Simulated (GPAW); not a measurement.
Runs of GPAW 26.7.0 on MgS. It takes space group P6_3mc (No. 186, hexagonal). The conventional cell has a = 4.035 Å, b = 4.035 Å, c = 6.432 Å, α = 90.00°, β = 90.00°, γ = 120.00°. S (site symmetry 3m) is surrounded by 4 Mg at 2.45 to 2.47 Å. Mg (site symmetry 3m) is surrounded by 4 S at 2.45 to 2.47 Å. The cell comes from a database or a generator and needn't be the stable form of this composition.

```tsv
level	gap on the mesh (eV)	pressure (GPa)	relaxed volume (Å³/atom)	largest force (eV/Å)
PBEsol	3.29	-0.1	22.61	0.01
PBEsol+D3(BJ)	3.43	-0.1	21.96	0.01
PBEsol+D3	3.40	-0.1	(b)	-
PBEsol+D3(BJ)+ATM	(a)	-0.1	22.03	0.01
PBEsol+D4	3.37	0.0	22.23	-
```

Alike in all rows: task relaxation of cell and atoms; potentials or basis PAW data sets generated in the run's folder for this functional, pw; no spin polarisation; cell relaxed; k mesh 5 × 5 × 3; cutoff (eV) 800; smearing fermi-dirac 0.05 eV.

Problem. Estimate the missing entries.

Solution. (a) 3.41; (b) 22.11.

Caveats: the real-space grid changes only in steps as the cell moves.

Run times: 5 timed runs behind this (inputs of 4 atoms) needed 63 s to 3.1 min of wall time each (median 1.7 min), on one thread of Arm Neoverse V2. The hosts were shared, so the times are rough.
